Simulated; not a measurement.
## MnPt: single point with PBE

The system is MnPt.

```
Pt Mn
1.0
     2.83000    0.00000    0.00000
     0.00000    2.83000    0.00000
     0.00000    0.00000    3.66000
Pt Mn
1 1
Direct
  0.50000 0.50000 0.50000
  0.00000 0.00000 0.00000
```

* Program: an electronic-structure code
* Task: single point
* Functional: PBE
* Potentials or basis: built-in PAW
* Cutoff: 420 eV (not typed: the program's choice for these potentials)
* k mesh: 9 × 9 × 7
* Occupations: gaussian, width 0.018 eV
* Spin: collinear spin, ferromagnetic start
* Starting moments: [0.0, 4.0] μB

```yaml
Pressure: 4.4 GPa
Band_gap_on_the_k_mesh: none (metal or under the smearing width)
Net_moment: 4.15 μB per cell
Absolute_moment: 4.26 μB per cell
Site_moments: Pt +0.36; Mn +3.72 μB
```

Stress tensor (GPa, compression positive):
```
5.76 0.00 0.00
0.00 5.76 0.00
0.00 0.00 1.57
```

Levels at points of the mesh, in eV from the Fermi level:
Spin up:
```tsv
k point	band 15	band 16	band 17	band 18	band 19	band 20	band 21	band 22	band 23
(0.00, 0.00, 0.00)	-1.98	-1.34	-0.43	-0.09	-0.09	2.92	10.27	10.45	10.45
```
Spin down:
| k point | band 10 | band 11 | band 12 | band 13 | band 14 | band 15 | band 16 | band 17 | band 18 | band 19 |
| --- | --- | --- | --- | --- | --- | --- | --- | --- | --- | --- |
| (0.00, 0.00, 0.00) | -5.33 | -5.30 | -2.31 | -2.31 | -1.05 | 0.50 | 1.70 | 2.53 | 2.64 | 2.64 |

Wall time 5.6 s on 2 threads of Intel(R) Xeon(R) Platinum 8259CL CPU @ 2.50GHz (Skylake/Cascade Lake) (shared host), peak memory 0.42 GiB.

Spin-orbit coupling is left out, which matters for the levels of Pt.
